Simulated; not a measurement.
The system is YSi.

```
Y Si
1.0
     2.14330   -5.28377    0.00000
     2.14330    5.28377    0.00000
     0.00000    0.00000    3.83365
Y Si
2 2
Direct
  0.85937 0.14063 0.25000
  0.14063 0.85937 0.75000
  0.57552 0.42448 0.25000
  0.42448 0.57552 0.75000
```

The cell is a database's computed one.

```yaml
Program: an electronic-structure code
Task: relaxation of cell and atoms
Functional: RPBE
Dispersion: D3(BJ)
Potentials_or_basis: built-in PAW
Cutoff: "420 eV (not typed: the program's choice for these potentials)"
k_mesh: 7 × 7 × 7
Occupations: fermi-dirac, width 0.05 eV
Spin: no spin polarisation
```

At the start: volume 21.71 Å³/atom.

Q: Where does the relaxation end?

A: It ends after 8 steps and the volume is 17.61 Å³/atom (-18.9 %); space group Cmcm (No. 63, to 0.05 Å).

Step by step:
| step | energy change (eV) | largest force (eV/Å) | volume (Å³) |
| --- | --- | --- | --- |
| 1 | 0.0000 | 0.2356 | 86.83 |
| 2 | -1.1150 | 0.4140 | 75.20 |
| 3 | -1.1638 | 1.0519 | 68.19 |
| 4 | -1.2435 | 0.5455 | 69.96 |
| 5 | -1.2625 | 0.0542 | 70.44 |
| 6 | -1.2638 | 0.0091 | 70.47 |
| 7 | -1.2638 | 0.0050 | 70.44 |
| 8 | -1.2630 | 0.0050 | 70.44 |

Final structure:
```yaml
crystal:
  lattice:
    - [1.98402, -4.94102, 0.00000]
    - [1.98402, 4.94102, 0.00000]
    - [0.00000, 0.00000, 3.59262]
  atoms:
    - { symbol: Y, position: [0.85753, 0.14247, 0.25000] }
    - { symbol: Y, position: [0.14247, 0.85753, 0.75000] }
    - { symbol: Si, position: [0.57560, 0.42440, 0.25000] }
    - { symbol: Si, position: [0.42440, 0.57560, 0.75000] }
```

Caveat: the volume moved by over 15 %; the plane-wave basis is chosen anew once the cell has moved, so the energies of steps on either side of that aren't comparable; pairwise dispersion overbinds metals, which lowers pressure and volume; the PAW data sets come from PBE, with cores solved anew for the run's functional, which leaves a small shift of forces and pressure.

Cost: the RPBE+D3(BJ) cell relaxation behind this (4 atoms in its input) took 13 s (wall time) on 2 threads of Intel Xeon 6975P-C (Granite Rapids), with a peak memory of 0.5 GiB. Launch command: `dft run input.yaml --threads 2 --pin off --max-ram 5632MiB --backend cpu --events-out ev --progress --plain --runs-dir out`. The host was shared, and the program was a development build.
